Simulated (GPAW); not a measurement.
Runs of GPAW 26.7.0 on CuO (Tenorite). Symmetry: C2/c, No. 15, monoclinic system. The conventional cell has a = 4.684 Å, b = 3.423 Å, c = 5.129 Å, α = 90.00°, β = 99.54°, γ = 90.00°. Around Cu (site symmetry -1) lie 4 O at 1.95 to 1.96 Å. Around O (site symmetry 2) lie 4 Cu at 1.95 to 1.96 Å. 

```csv
k mesh,cutoff (eV),smearing,maxiter,convergence,gap on the mesh (eV),pressure (GPa),largest force (eV/Å)
8 × 8 × 4,600,fermi-dirac 0.05 eV,120,default,none,4.0,(a)
10 × 10 × 5,800,gaussian 0.022 eV,150,-,none,7.9,0.17
10 × 10 × 5,800,gaussian 0.023 eV,150,-,none,7.9,0.17
10 × 10 × 5,800,gaussian 0.011 eV,150,-,none,7.9,0.18
```

Alike in all rows: task single point; level PBE; potentials or basis GPAW PAW data sets (gpaw-data 1.2.1), pw; no spin polarisation; cell as given.

Estimate the missing entries.

(a) 0.19.

Caveats: with this Cu data set, volumes or pressures lay over 1.5 % or 2 GPa off other programs in two to four cells of ten; the run has no spin polarisation; semilocal functionals often make such compounds metallic where correlation or magnetic order opens a gap, which also shifts bond lengths; the cutoff is short for stress and forces, so pressures can be off by a GPa or more (some runs).

A gap of «none» marks a metal or a gap under the smearing width.

Run times: 4 timed runs behind this (PBE single point; inputs of 4 atoms) took 2.5 to 5.6 min of wall time each, on one thread of Arm Neoverse V1. The hosts were shared with other jobs, which can slow a run.
